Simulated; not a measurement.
Method: DFT PBE, scalar-relativistic, plane waves, PAW. Settings: cutoff 420 eV, Γ-centred meshes spaced at most about 0.3 Å⁻¹, and about 0.25 Å⁻¹ or finer for metals (2π included), Gaussian smearing. No spin polarisation in the final relaxations.

These are static total energies at zero pressure. Lower structures may exist.

Problem. Which of these relaxed structures of Te3Pt2 is the lowest in energy?
A.

```
CELL_PARAMETERS angstrom
2.02927 1.17160 17.52073
-2.02927 1.17160 17.52073
0.00000 -2.34320 17.52073
ATOMIC_POSITIONS crystal
Te 0.14108 0.14108 0.14108
Te 0.85892 0.85892 0.85892
Te 0.03703 0.03703 0.03703
Te 0.96297 0.96297 0.96297
Te 0.24456 0.24456 0.24456
Te 0.75544 0.75544 0.75544
Pt 0.34724 0.34724 0.34724
Pt 0.65276 0.65276 0.65276
Pt 0.44856 0.44856 0.44856
Pt 0.55144 0.55144 0.55144
```

B.

```
CELL_PARAMETERS angstrom
3.38167 1.95241 3.31032
-3.38167 1.95241 3.31032
0.00000 -3.90481 3.31032
ATOMIC_POSITIONS crystal
Te 0.20234 0.50000 0.79766
Te 0.79766 0.20234 0.50000
Te 0.50000 0.79766 0.20234
Pt 0.30181 0.30181 0.30181
Pt 0.69819 0.69819 0.69819
```

C.

```
CELL_PARAMETERS angstrom
4.58506 -5.10051 0.00000
4.58506 5.10051 0.00000
0.00000 0.00000 2.99775
ATOMIC_POSITIONS crystal
Te 0.85400 0.14600 0.00000
Te 0.14600 0.85400 0.00000
Te 0.50000 0.50000 0.00000
Pt 0.00000 0.50000 0.00000
Pt 0.50000 0.00000 0.00000
```

D.

```
CELL_PARAMETERS angstrom
-2.65136 2.65136 4.26993
2.65136 -2.65136 4.26993
2.65136 2.65136 -4.26993
ATOMIC_POSITIONS crystal
Te 0.75000 0.25000 0.50000
Te 0.25000 0.75000 0.50000
Te 0.00000 0.00000 0.00000
Pt 0.65941 0.65941 0.00000
Pt 0.34059 0.34059 0.00000
```

Solution. A. It has space group R-3m (No. 166); the next, B, with space group R32 (No. 155), lies 273 meV/atom higher. Counting Te atoms around Pt (those within 1.25 times the shortest such distance or 1.15 times the sum of covalent radii; a slash parts the counts of unlike sites), the lowest has Pt 3/6 and the next has Pt 6.

No dispersion correction is applied, so the spacing and binding between layers, chains or molecules are poorly described (R-3m), and this can change margins and order among such cells. Spin–orbit coupling, which can matter for Pt and Te, is left out. The R-3m cell at 25.0 Å³/atom was relaxed from a cell as deposited in COD. Cells relaxed within their symmetry can be saddle points. Some types were kept out of the candidates beforehand, so the set may lack a known form.

Cost: 4 of the runs behind this (PBE cell relaxation; inputs of 5 to 10 atoms) took 4.4 to 26 min of wall time each, on 1 to 4 threads of Intel Xeon at 2.5 GHz (Skylake/Cascade Lake). Launch command of the longest: `dft run input.yaml --threads 4 --pin off --max-ram 8192MiB --backend cpu --events-out ev --progress --plain --runs-dir out`. The hosts were shared, and the program was a development build.
